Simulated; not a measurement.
A first try at a comparison of functionals at one structure of TlIO3, space group R3m, using the Python package of the program (0.2.0).

`POSCAR_tlio3`
```text
TlIO3
1.0
   3.15079258    1.81911094    2.65543359
  -3.15079258    1.81911094    2.65543359
   0.00000000   -3.63822189    2.65543359
Tl I O
1 1 3
Direct
   0.00875085    0.00875085    0.00875085
   0.50186733    0.50186733    0.50186733
   0.90328765    0.46189709    0.46189709
   0.46189709    0.90328765    0.46189709
   0.46189709    0.46189709    0.90328765
```

The script, `xc_tlio3.py`:
```python
'''Functional comparison for TlIO3 (totals differ with the potentials too).'''

import dft as az
from ase.io import read
import pandas as pd


def main() -> None:
    atoms = read('POSCAR_tlio3', format='vasp')
    crystal = az.Crystal.from_ase(atoms)

    setup = (
        crystal.calculation()
        .basis(470)
        .kpoints(4)
        .occupations('Fixed')
        .scf(tolerance=1e-07)
        .hubbard('O', 'f', u_eff=4.0)
        .forces()
        .stress()
    )

    rows = []
    for value in ['pbe', 'r2scan', 'revpbe', 'rpbe', 'lda']:
        rep = setup.functional(value).run().report
        rows.append((value, rep['free_energy_ev'] / len(rep['lattice']['sites']), rep['n_iterations'], sum(rep['stress_gpa'][i][i] for i in range(3)) / 3, max(abs(f) for row in rep['forces_ev_ang'] for f in row), rep['n_kpoints']))

    table = pd.DataFrame(rows, columns=['functional', 'F/atom (eV)', 'iterations', 'P (GPa)', 'max force (eV/A)', 'k-points'])
    print(table.round(5).to_string(index=False))


if __name__ == '__main__':
    main()
```

Running `python xc_tlio3.py` prints:
```text
Traceback (most recent call last):
  File "xc_tlio3.py", line 33, in <module>
    main()
    ~~~~^^
  File "xc_tlio3.py", line 25, in main
    rep = setup.functional(value).run().report
          ~~~~~~~~~~~~~~~~~~~~~~~~~~~^^
  ...
dft.RefusalError: inconsistent input (hamiltonian.hubbard.sites[].l, hamiltonian.hubbard.sites[].shell): the file of O doesn't list 4f, and it can't be added: PBE doesn't bind the shell 4f of the free atom, whose level lies at +1.15 eV. Type an atom or ion with it (hamiltonian.pseudopotentials.projection_atoms), take another file or name another shell
```
(Library frames cut from the traceback.)

Why does it end like this?

The fault: a Hubbard U is put on a shell that the element's potential lacks. The correction:

```diff
--- before
+++ after
@@ -17,3 +17,2 @@
         .scf(tolerance=1e-07)
-        .hubbard('O', 'f', u_eff=4.0)
         .forces()
```

The mended script runs so:

`python xc_tlio3.py` gives:
```text
DeckWarning: output.stress: scf.convergence.dr2_threshold = 1e-7 eV (the SCF's general default) is looser than the 5e-10 eV advised for a printed stress (1e-10 eV for each atom of the cell: 5). What [...]
DeckWarning: basis.ecutwfc = 470 eV is below the records' recommended 500 eV, and the density's cutoff is lower with it unless basis.ecutrho_ratio is high enough to keep the records' density cutoff: compare with a run at a higher cutoff
functional  F/atom (eV)  iterations  P (GPa)  max force (eV/A)  k-points
       pbe  -4130.89888           7  4.27486           0.83283        13
    r2scan  -4137.46799           8  0.53500           0.01982        13
    revpbe  -4135.09375           7  6.41545           0.84378        13
      rpbe  -4136.77671           7  7.17039           0.85097        13
       lda  -4032.61913           7 -2.36764           0.41461        13
```
(Warnings from the package without file and line, shortened.)

The cutoff lies under the one recommended for these potentials in some of the runs. Under the recommended cutoff a pressure can be off by several GPa, even in sign. Pressure is positive in compression. Spin-orbit coupling, which matters for elements this heavy, is left out. This cell is a computed structure, which may not be the phase found in nature. Total energies of different functionals can't be compared; pressures, moments and gaps at this one structure can.

(Lines on the test bed's own set-up are left out of the output.)
